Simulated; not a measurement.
# SmAg: single run

Input:

```yaml
crystal:
  lattice:
    - [3.66274038, 0.0, 0.0]
    - [0.0, 3.66274038, 0.0]
    - [0.0, 0.0, 7.32548077]
  atoms:
    - { symbol: Ag, position: [0.0, 0.0, 0.0] }
    - { symbol: Ag, position: [0.0, 0.0, 0.5] }
    - { symbol: Sm, position: [0.5, 0.5, 0.25], spin: 5.7 }
    - { symbol: Sm, position: [0.5, 0.5, 0.75], spin: 5.7 }
kpoints:
  mp_grid: { grid: [5, 5, 3], shift: [0, 0, 0] }
magnetization:
  spin_polarized: true
  spin_orbit: true
scf:
  occupations: { method: fermi_dirac }
  max_iter: 60
hamiltonian:
  pseudopotentials: { kind: nc }
  xc: pbe
basis:
  ecutwfc: 420
output:
  forces: true
  stress: true
  eigenvalues: true
```

Launch command:

```bash
dft run input.yaml --threads 1 --pin off --max-ram 2560MiB --backend cpu --events-out ev --progress --plain --runs-dir out
```

Origin of the cell: a database entry, scaled a little.

Output:

```
Error: 2 input errors — fix all and re-run
  1. inconsistent input (magnetization.spin_orbit, magnetization.noncollinear): true requires noncollinear: true — spin–orbit coupling acts on 2-spinor wavefunctions; set both flags
  2. inconsistent input (magnetization.spin_orbit, hamiltonian.pseudopotentials.kind): true requires a fully-relativistic hamiltonian.pseudopotentials.kind (nc_fr or paw_fr), or kind: all_electron without datasets and paw, which then solves Dirac's equation on LAPW. paw_fr resolves this project's PAW files (source: dft) by j as it reads them
```

Q: What is wrong with this input?

A: It holds spin-orbit coupling on scalar files: `magnetization` typed as { spin_polarized: true, spin_orbit: true }; `hamiltonian.pseudopotentials` typed as { kind: nc }. The input was rejected before any iteration.

Timing: the run behind this (4 atoms in its input) lasted 0.02 s of wall time on one thread (processor not recorded). The program was a development build.
